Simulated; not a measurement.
Crystal: TiPd3.

```xyz
4
Lattice="3.8200 0.0000 0.0000 0.0000 3.8200 0.0000 0.0000 0.0000 3.8200" Properties=species:S:1:pos:R:3 pbc="T T T"
Pd    1.9100    1.9100    0.0000
Pd    1.9100    0.0000    1.9100
Pd    0.0000    1.9100    1.9100
Ti    0.0000    0.0000    0.0000
```

| Item | Value |
| --- | --- |
| Program | unnamed code |
| Task | single point |
| Functional | PBEsol |
| Potentials or basis | built-in PAW |
| Cutoff | 420 eV (not typed: the program's choice for these potentials) |
| k mesh | 7 × 7 × 7 |
| Occupations | fermi-dirac, width 0.05 eV |
| Spin | no spin polarisation |

On this cell: pressure 8.4 GPa; largest force zero by symmetry; band gap on the k mesh none (metal or under the smearing width).

The same run follows on a disturbed copy (atoms moved at random, drawn with an rms of 0.05 Å):

```xyz
4
Lattice="3.8200 0.0000 0.0000 0.0000 3.8200 0.0000 0.0000 0.0000 3.8200" Properties=species:S:1:pos:R:3 pbc="T T T"
Pd    1.9217    1.8512   -0.0262
Pd    1.9217    0.0182    1.9358
Pd   -0.0093    1.9020    1.9421
Ti   -0.0214   -0.0133    0.0605
```

Q: What does the disturbed cell give?

A: The energy (extrapolated to zero smearing) moves by +14.4 meV/atom; pressure 9.0 GPa; largest force 1.084 eV/Å; band gap on the k mesh none (metal or under the smearing width).

Forces in eV/Å, atoms in the order of the input:
```
Pd  -0.222  0.658  0.832
Pd  -0.219 -0.748 -0.299
Pd   0.290  0.163 -0.348
Ti   0.152 -0.073 -0.184
```

Stress tensor (GPa, compression positive):
```
 8.81  0.02 -0.22
 0.02  9.03  0.48
-0.22  0.48  9.28
```

Caveats: the PAW data sets come from PBE, with cores solved anew for the run's functional, which leaves a small shift of forces and pressure.

Time and hardware: of two timed runs behind this (PBEsol single point; inputs of 4 atoms), the shorter took 3.6 s of wall time and the longer 24 s, on one thread of Intel Xeon at 2.3 GHz. Launch command: `dft run input.yaml --threads 1 --pin off --max-ram 3584MiB --backend cpu --events-out ev --progress --plain --runs-dir out`. The hosts were shared with other jobs. The program was a development build.
